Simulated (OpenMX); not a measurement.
TiSe2 under changes of volume

One of the cells (21.671 Å³/atom); the others are scaled copies at fixed shape and fractional positions:

```
Se Ti
1.0
     3.53600    0.00000    0.00000
    -1.76800    3.06227    0.00000
     0.00000    0.00000    6.00400
Se Ti
2 1
Direct
  0.66667 0.33333 0.74480
  0.33333 0.66667 0.25520
  0.00000 0.00000 0.00000
```

```yaml
Program: OpenMX 3.8.5
Functional: LDA
Potentials_or_basis: OpenMX 2013 LDA set, Se7.0-s3p2d2, Ti7.0-s3p2d2, fixed grid of 36 × 36 × 72 points
k_mesh: 9 × 9 × 5
Occupations: fermi-dirac, width 0.05 eV
Spin: no spin polarisation
```

| volume (Å³/atom) | energy over the lowest point (meV/atom) | largest force (eV/Å) |
| --- | --- | --- |
| 20.371 | 0.00 | 0.542 |
| 20.804 | 3.62 | 0.305 |
| 21.237 | 12.13 | 0.084 |
| 21.671 | 25.01 | 0.124 |
| 22.104 | ? | ? |
| 22.538 | 62.05 | 0.493 |
| 22.971 | 85.37 | 0.660 |

Task: What does the run at 22.104 Å³/atom give?

Result: Energy over the lowest point 41.81 meV/atom; largest force 0.314 eV/Å.

Worked out: A Birch-Murnaghan fit of order 3 (a polynomial in V^(-2/3)) to the other rows has its minimum at 20.29 Å³/atom, just outside them, with B0 = V·E''(V) = 97 GPa and B' = 4.4 at fixed shape and positions, which overstates the stiffness. It gives 41.77 meV/atom at 22.104 Å³/atom, against the run's 41.81.

Energies are extrapolated to zero smearing.

Caveats: the basis of atomic orbitals isn't converged, which shifts pressures, moduli and gaps.

Timing: 7 timed runs behind this (LDA single point; inputs of 3 atoms) took 1.7 to 2 min of wall time each (median 1.8 min), on one thread of Arm Neoverse V1. Launch command: `openmx TiSe2.dat -nt 1 > TiSe2.std`. The hosts were shared with other jobs, which can slow a run.
